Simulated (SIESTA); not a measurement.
# TaIn2S2 in SIESTA: convergence with k mesh

Slab: TaIn2S2, a slab with vacuum.

```
In S Ta
1.0
     3.31575    0.00000    0.00000
    -1.65788    2.87152    0.00000
     0.00000    0.00000   23.83041
In S Ta
2 2 1
Direct
  0.66667 0.33333 0.31472
  0.66667 0.33333 0.68528
  0.66667 0.33333 0.43482
  0.66667 0.33333 0.56518
  0.00000 0.00000 0.50000
```

- Program: SIESTA 5.4.2
- Task: single point
- Functional: PBE
- Potentials or basis: PseudoDojo 0.4 standard (PBE files)
- Basis: DZP (energy shift 0.003 Ry; two zetas on semicore shells)
- Grid cutoff: 800 Ry
- Energy shift: 0.003 Ry
- k mesh: 2 × 2 × 1
- Occupations: fermi-dirac, width 0.05 eV
- Spin: no spin polarisation

These are the settings of the first run; the series varies k mesh, with any setting tied to it.

Hardware: 1 thread of Arm Neoverse V2, with other jobs on the host.

| k mesh | energy less the tightest run, at zero smearing (meV/atom) | largest force (eV/Å) | SCF cycles | CPU time (s) | peak memory (GiB) |
| --- | --- | --- | --- | --- | --- |
| 2 × 2 × 1 | 417.54 | 0.181 | 17 | 180 | 0.69 |
| 4 × 4 × 1 | -7.11 | 0.566 | 12 | 140 | 0.69 |
| 5 × 5 × 1 | 9.77 | 0.566 | 17 | 180 | 0.69 |
| 6 × 6 × 1 | 54.91 | 0.621 | 15 | 170 | 0.69 |
| 8 × 8 × 1 | -8.18 | 0.566 | 12 | 150 | 0.69 |
| 9 × 9 × 1 | 6.71 | 0.596 | 13 | 160 | 0.69 |
| 11 × 11 × 1 | 0.00 | 0.560 | 15 | 180 | 0.69 |

Not settled before the last step: the energy (to 1 meV/atom), the largest force (to 0.005 eV/Å). Meshes of other sizes hit other points, so gaps and Fermi surfaces needn't settle smoothly. The tightest run that finished is the yardstick and may itself not be fully converged.

Caveat, for the tightest run too: the basis of atomic orbitals isn't converged, which shifts pressures, moduli and gaps. Spin-orbit coupling is left out, which matters for the levels of Ta.
